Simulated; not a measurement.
**What DFT gives for BaGaSnH**

```yaml
crystal:
  lattice:
    - [4.62840, 0.00000, 0.00000]
    - [-2.31420, 4.00831, 0.00000]
    - [0.00000, 0.00000, 5.37865]
  atoms:
    - { symbol: Ba, position: [0.00000, 0.00000, 0.00000] }
    - { symbol: Ga, position: [0.66670, 0.33330, 0.55090] }
    - { symbol: H, position: [0.66670, 0.33330, 0.87370] }
    - { symbol: Sn, position: [0.33330, 0.66670, 0.44240] }
```

Level: r2SCAN, no spin polarisation; 500 eV; 6×6×5 Γ-centred mesh; methfessel-paxton occupations (width 0.0495 eV); the program, fixed geometry.

Problem. What does the stress say?

Solution. The pressure is -1.4 GPa (compression positive), so with the atoms held at these fractions the cell would first shrink.

Problem. Is it stable against the elements?

Solution. -0.61 eV an atom against the elements' usual phases (free molecules for gases, crystals otherwise, with no correction for O₂ or N₂), so it is bound against them; other compounds may still compete. Relaxing would lower it.

Problem. Which atom feels the largest force, and which way?

Solution. The largest is on Ga2: 0.43 eV/Å, components (0.00, 0.00, 0.43). It makes 0° with the line to a nearest neighbour, H3 at 1.74 Å, pointing towards it.

Problem. What is the band gap?

Solution. The gap is 0.38 eV, direct at the points sampled.

Problem. Which element gives electrons and which takes them?

Solution. Bader charges in e: Ba +1.33, Ga +0.06, Sn -0.81, H -0.58. In the mean Ba gives up most and Sn takes most.

Problem. Describe some of the short contacts.

Solution. Ga–H at 1.74 Å: least valence density 0.54 e/Å³ and ELF 0.45 there. Sn–Ga at 2.73 Å: least valence density 0.33 e/Å³ and ELF 0.64 there. Ba–H at 2.76 Å: least valence density 0.11 e/Å³ and ELF 0.09 there, a closed-shell (ionic or weak) contact. These are pseudo-fields; inside the PAW spheres they differ from the all-electron ones.

Origin: a database entry at a rescaled volume. Caveats: no spin-orbit coupling, which can shift this gap by tenths of an eV; the mesh misses a band edge that the path finds.

Time and hardware: the run behind this (4 atoms in its input) took 82 s of wall time on one thread (processor not recorded). The program was a development build.
